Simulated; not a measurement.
Input and command of a calculation (plane waves; scalar-relativistic PAW potentials unless the input names others):

```yaml
crystal:
  lattice:
    - [3.0154331353, 0.0, 0.0]
    - [0.0, 3.0154331353, 0.0]
    - [0.0, 0.0, 3.0154331353]
  atoms:
    - { symbol: Cu, position: [0.0, 0.0, 0.0] }
    - { symbol: Pd, position: [0.5, 0.5, 0.5] }
basis:
  ecutwfc: "400 K"
kpoints:
  mp_grid: { grid: [14, 14, 14] }
hamiltonian:
  xc: pbe
scf:
  occupations: { method: fermi_dirac, width: 0.15 }
  max_iter: 60
output:
  forces: true
  eigenvalues: true
  stress: true
```

```bash
dft run input.yaml --threads 1 --pin off --max-ram 3072MiB --backend cpu --events-out ev --progress --plain --runs-dir out
```

Q: What will the program do with this input?

A: The program refuses it, because of a cutoff in the wrong unit (basis.ecutwfc: 420 → "400 K"). With the sound run's settings it is accepted.

Abridged log:
```
Error: inconsistent input (basis.ecutwfc, kpoints): the smallest per-k basis holds n_pw = 0 plane waves (k-point 1, counted from 0 among those solved) but the deck needs at least 20 band(s) per channel, and no run solves more bands than the smallest per-k basis has plane waves; raise basis.ecutwfc until the smallest per-k basis, which caps the automatic band count, holds at least 20 plane waves
```

Cost: 1 run of about 0.011 core-minutes, on Arm Neoverse N1 (shared hosts).